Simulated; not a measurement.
# LiBeH3: what a change does to the field gradients

Base: an entry of the Crystallography Open Database (COD; perhaps a calculated or model structure) whose atoms were relaxed with PBE, the cell held.

```
Li Be H
1.0
     4.53610    0.00000    0.00000
     0.00000    6.29930    0.00000
     0.00000    0.00000    4.41040
Li Be H
4 4 12
Direct
  0.44850 0.75000 0.48966
  0.05150 0.25000 0.98966
  0.94850 0.75000 0.01034
  0.55150 0.25000 0.51034
  0.00000 0.00000 0.50000
  0.50000 0.00000 0.00000
  0.50000 0.50000 0.00000
  0.00000 0.50000 0.50000
  0.70679 0.96318 0.29145
  0.79321 0.03682 0.79145
  0.20679 0.53682 0.20855
  0.29321 0.46318 0.70855
  0.29321 0.03682 0.70855
  0.20679 0.96318 0.20855
  0.79321 0.46318 0.79145
  0.70679 0.53682 0.29145
  0.98379 0.25000 0.42786
  0.51621 0.75000 0.92786
  0.48379 0.25000 0.07214
  0.01621 0.75000 0.57214
```

Atom numbers follow the list; atoms alike are taken as one site, whose name carries the number of the first.

Method: Kohn–Sham DFT, PBE, plane waves and PAW, scalar-relativistic, 420 eV cutoff, Γ-centred 6×5×6 k-points, Fermi–Dirac smearing 0.02 eV.

Gradients in 10²¹ V/m²:

| site | atoms | V_zz base | η base | V_zz variant | η variant |
| --- | --- | --- | --- | --- | --- |
| Li | 1, 2, 3, 4 | 0.031 | 0.89 | 0.039 | 0.79 |
| Be | 5, 6, 7, 8 | 0.064 | 0.56 | 0.019 | 0.33 |
| H9 | 9, 10, 11, 12, 13, … | 0.71 | 0.10 | 0.77 | 0.16 |
| H17 | 17, 18, 19, 20 | 0.75 | 0.18 | 0.74 | 0.16 |

Question: Which change was made?
A. x compressed by 3 %, ions relaxed
B. volume scaled by 1.02, ions relaxed
C. volume scaled by 0.97, ions relaxed
D. equal xy, yz and zx engineering shear strains of -3 %, ions relaxed

Answer: A. The largest change of V_zz along a kept axis is on H9, from 0.71 to 0.77. In per cent, |V_zz| changes by -1 to +8 on H (all sites that start above 0.5). On Be the largest principal value lies along another axis in the second run, so the two V_zz can't be compared directly.

Run times: 5 timed runs behind this (inputs of 20 atoms) took 38 to 70 s of wall time each (median 42 s), on one thread of AMD EPYC 7R43 (Zen 3). Launch command: `dft run input.yaml --threads 1 --pin off --max-ram 3072MiB --backend cpu --events-out ev --progress --plain --runs-dir out`. The hosts were shared, and the program was a development build.
